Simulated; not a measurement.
The system is LaNiC2.

```
La Ni C
1.0
     3.99680    0.00000    0.00000
     0.00000    2.26940    3.05973
     0.00000   -2.26940    3.05973
La Ni C
1 1 2
Direct
  0.00000 0.00054 0.00054
  0.50000 0.61158 0.61158
  0.50000 0.15180 0.45108
  0.50000 0.45108 0.15180
```

The cell is a database's computed one.

| Item | Value |
| --- | --- |
| Program | unnamed code |
| Task | relaxation of cell and atoms |
| Functional | PBEsol |
| Dispersion | D3(BJ)-ATM |
| Potentials or basis | built-in PAW |
| Cutoff | 420 eV (not typed: the program's choice for these potentials) |
| k mesh | 7 × 7 × 7 |
| Occupations | fermi-dirac, width 0.05 eV |
| Spin | collinear spin, ferromagnetic start |
| Starting moments | [0.0, 1.0, 0.0, 0.0] μB |

At the start: volume 13.88 Å³/atom.

Task: Where does the relaxation end?

Result: It ends after 9 steps and the volume is 13.18 Å³/atom (-5.1 %); space group Amm2 (No. 38, to 0.05 Å); moment 0.00 μB per cell.

Step by step:
| step | energy change (eV) | largest force (eV/Å) | volume (Å³) |
| --- | --- | --- | --- |
| 1 | 0.0000 | 0.2363 | 55.51 |
| 2 | -0.0487 | 0.2589 | 51.83 |
| 3 | -0.0667 | 0.1737 | 52.96 |
| 4 | -0.0694 | 0.0448 | 52.76 |
| 5 | -0.0696 | 0.0218 | 52.73 |
| 6 | -0.0696 | 0.0014 | 52.73 |
| 7 | -0.0666 | 0.0020 | 52.73 |
| 8 | -0.0667 | 0.0002 | 52.70 |
| 9 | -0.0666 | 0.0002 | 52.70 |

Final structure:
```yaml
crystal:
  lattice:
    - [3.89910, 0.00000, 0.00000]
    - [0.00000, 2.25306, 2.99962]
    - [0.00000, -2.25306, 2.99962]
  atoms:
    - { symbol: La, position: [0.00000, 0.00094, 0.00094] }
    - { symbol: Ni, position: [0.50000, 0.61094, 0.61094] }
    - { symbol: C, position: [0.50000, 0.15008, 0.45304] }
    - { symbol: C, position: [0.50000, 0.45304, 0.15008] }
```

Caveat: the plane-wave basis is chosen anew once the cell has moved, so the energies of steps on either side of that aren't comparable; pairwise dispersion overbinds metals, which lowers pressure and volume; the PAW data sets come from PBE, with cores solved anew for the run's functional, which leaves a small shift of forces and pressure; the starting moments weren't kept.

The run behind this (4 atoms in its input) took 2.7 min of wall time on 2 threads of Arm Neoverse V1, with a peak memory of 0.5 GiB. Launch command: `dft run input.yaml --threads 2 --pin off --max-ram 5632MiB --backend cpu --events-out ev --progress --plain --runs-dir out`. The host was shared, and the program was a development build.
